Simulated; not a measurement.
A first try at a convergence test of the plane-wave cutoff of Sn, space group Im-3m, using the program's Python interface.

Notebook, run cell by cell (the value of a cell's last expression is shown):

In [1]:
```python
import dft
import matplotlib.pyplot as plt
import numpy as np
```

In [2]:
```python
FILLING = "fermi_dirac"
KMESH = (11, 11, 11)
XC = "PBEsol"

vectors = np.array([
    [-1.894652, 1.894652, 1.894652],
    [1.894652, -1.894652, 1.894652],
    [1.894652, 1.894652, -1.894652],
])
crystal = dft.Lattice.of(vectors).atom("Sn", (0.0, 0.0, 0.0))
```

In [3]:
```python
crystal.resolved().sites[-1]
```
Out [3]:
```text
Site(symbol='Sn', position=(0.0, 0.0, 0.0), moment=None, axis=None, held=None, saved=None)
```

In [4]:
```python
calc = crystal.calculation()
calc = calc.occupations(FILLING)
calc = calc.kpoints(mesh=KMESH, center="gamma")
calc = calc.functional(XC)
```

In [5]:
```python
rows = []
for value in [250, 300, 350, 400]:
    rep = calc.basis(value).run().report()
    rows.append((value, rep["free_energy_ev"] / len(rep["lattice"]["sites"]), rep["n_iterations"], rep["n_pw"]))

print(" cutoff (eV)   F/atom (eV)    iterations   plane waves")
for row in rows:
    print(f"{str(row[0]):>12s}  {row[1]:12.5f}  {row[2]:12d}  {row[3]:12d}")
```
```text
DeckWarning: basis.ecutwfc = 250 eV is below the records' recommended 420 eV, and the density's cutoff is lower with it unless basis.ecutrho_ratio is high enough to keep the records' density cutoff: compare with a run at a higher cutoff
Traceback (most recent call last):
  File "<cell 5>", line 3, in <module>
    rep = calc.basis(value).run().report()
TypeError: 'dict' object is not callable
```

What is wrong, and how is it mended?

The fault: report is a dict, not a method. The correction:

```diff
--- before
+++ after
@@
 for value in [250, 300, 350, 400]:
-    rep = calc.basis(value).run().report()
+    rep = calc.basis(value).run().report
     rows.append((value, rep["free_energy_ev"] / len(rep["lattice"]["sites"]), rep["n_iterations"], rep["n_pw"]))
```

Notebook, run cell by cell (the value of a cell's last expression is shown):

(earlier cells as before)

In [5]:
```python
rows = []
for value in [250, 300, 350, 400]:
    rep = calc.basis(value).run().report
    rows.append((value, rep["free_energy_ev"] / len(rep["lattice"]["sites"]), rep["n_iterations"], rep["n_pw"]))

print(" cutoff (eV)   F/atom (eV)    iterations   plane waves")
for row in rows:
    print(f"{str(row[0]):>12s}  {row[1]:12.5f}  {row[2]:12d}  {row[3]:12d}")
```
```text
DeckWarning: basis.ecutwfc = 250 eV is below the records' recommended 420 eV, and the density's cutoff is lower with it unless basis.ecutrho_ratio is high enough to keep the records' density cutoff: compare with a run at a higher cutoff
DeckWarning: basis.ecutwfc = 300 eV is below the records' recommended 420 eV, and the density's cutoff is lower with it unless basis.ecutrho_ratio is high enough to keep the records' density cutoff: compare with a run at a higher cutoff
DeckWarning: basis.ecutwfc = 350 eV is below the records' recommended 420 eV, and the density's cutoff is lower with it unless basis.ecutrho_ratio is high enough to keep the records' density cutoff: compare with a run at a higher cutoff
DeckWarning: basis.ecutwfc = 400 eV is below the records' recommended 420 eV, and the density's cutoff is lower with it unless basis.ecutrho_ratio is high enough to keep the records' density cutoff: compare with a run at a higher cutoff
 cutoff (eV)   F/atom (eV)    iterations   plane waves
         250   -5949.24481             6           225
         300   -5949.71372             6           321
         350   -5949.74643             6           381
         400   -5949.74821             6           531
```

In [6]:
```python
# the last row is the reference
for row in rows[:-1]:
    shift = 1000 * (row[1] - rows[-1][1])
    print(f"{row[0]}: {shift:+.2f} meV/atom" + ("  (within 1 meV)" if abs(shift) < 1 else ""))
plt.figure(figsize=(4.5, 3))
plt.plot([str(row[0]) for row in rows], [1000 * (row[1] - rows[-1][1]) for row in rows], "o-")
plt.xlabel("cutoff (eV)")
plt.ylabel("F - F(last) (meV/atom)")
plt.tight_layout()
plt.savefig("ecut.png", dpi=100)
```
```text
250: +503.40 meV/atom
300: +34.49 meV/atom
350: +1.78 meV/atom
```

Caveats:
- The mesh is modest for a metal, so energies can be off by several to tens of meV an atom and pressures by half a GPa or more; differences at equal mesh fare better.
- This isn't the structure that Sn takes at ambient conditions.
- Warnings are shown shortened and without file and line.
- Shifts are counted from the last row, which is itself no proven limit.
- Wall time of the script: 4 s on 1 thread of Intel(R) Xeon(R) Processor @ 2.30GHz (shared host), peak memory 0.51 GiB.
